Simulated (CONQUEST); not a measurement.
The system is InP.

```
CELL_PARAMETERS angstrom
4.16811 0.00000 0.00000
0.00000 6.83999 0.00000
0.00000 0.00000 7.21938
ATOMIC_POSITIONS crystal
In 0.00000 0.00020 0.66667
In 0.50000 0.00020 0.16667
In 0.00000 0.50020 0.33333
In 0.50000 0.50020 0.83333
P 0.00000 0.37480 0.66667
P 0.50000 0.37480 0.16667
P 0.00000 0.87480 0.33333
P 0.50000 0.87480 0.83333
```

Measurements of this composition are mostly on another form, of space group No. 216.

```yaml
Program: CONQUEST 1.3
Task: single point
Functional: PBE
Potentials_or_basis: PseudoDojo NC PBE, DZP, grid cutoff 120 Ha
k_mesh: 7 × 4 × 4
Occupations: fermi-dirac, width 0.05 eV
Spin: no spin polarisation
```

On this cell: pressure 2.2 GPa; largest force 0.010 eV/Å; band gap on the k mesh 0.69 eV.

The same run follows on a disturbed copy (atoms moved at random, drawn with an rms of 0.05 Å):

```
CELL_PARAMETERS angstrom
4.16811 0.00000 0.00000
0.00000 6.83999 0.00000
0.00000 0.00000 7.21938
ATOMIC_POSITIONS crystal
In 0.00273 0.01045 0.66121
In 0.50273 0.01045 0.16121
In 0.49193 0.50119 0.83075
In 0.99193 0.50119 0.33075
P 0.49309 0.37255 0.17165
P 0.99309 0.37255 0.67165
P 0.00814 0.87668 0.33726
P 0.50814 0.87668 0.83726
```

Q: What changes?

A: The energy moves by +16.4 meV/atom; pressure 2.4 GPa; largest force 0.994 eV/Å; band gap on the k mesh 0.58 eV.

Forces in eV/Å, atoms in the order of the input:
```
In   0.146 -0.818  0.546
In   0.146 -0.818  0.546
In   0.050  0.137  0.426
In   0.050  0.137  0.426
P   -0.023  0.652 -0.412
P   -0.023  0.652 -0.412
P   -0.176  0.030 -0.560
P   -0.176  0.030 -0.560
```

Stress tensor (GPa, compression positive):
```
 1.63  0.14 -0.25
 0.14  3.80  1.01
-0.25  1.01  1.83
```

Caveats: the box holds several primitive cells, so bands are folded and the points are those of the box's own zone; spin-orbit coupling is left out, which moves the levels of the heavy elements; the basis of atomic orbitals isn't converged, which shifts pressures, moduli and gaps.

Of two timed runs behind this (PBE single point), the shorter took 50 s of wall time and the longer 62 s, on one thread of AMD EPYC 9R45 (Zen 5). Launch command: `Conquest`. The hosts were shared with other jobs, which can slow a run.
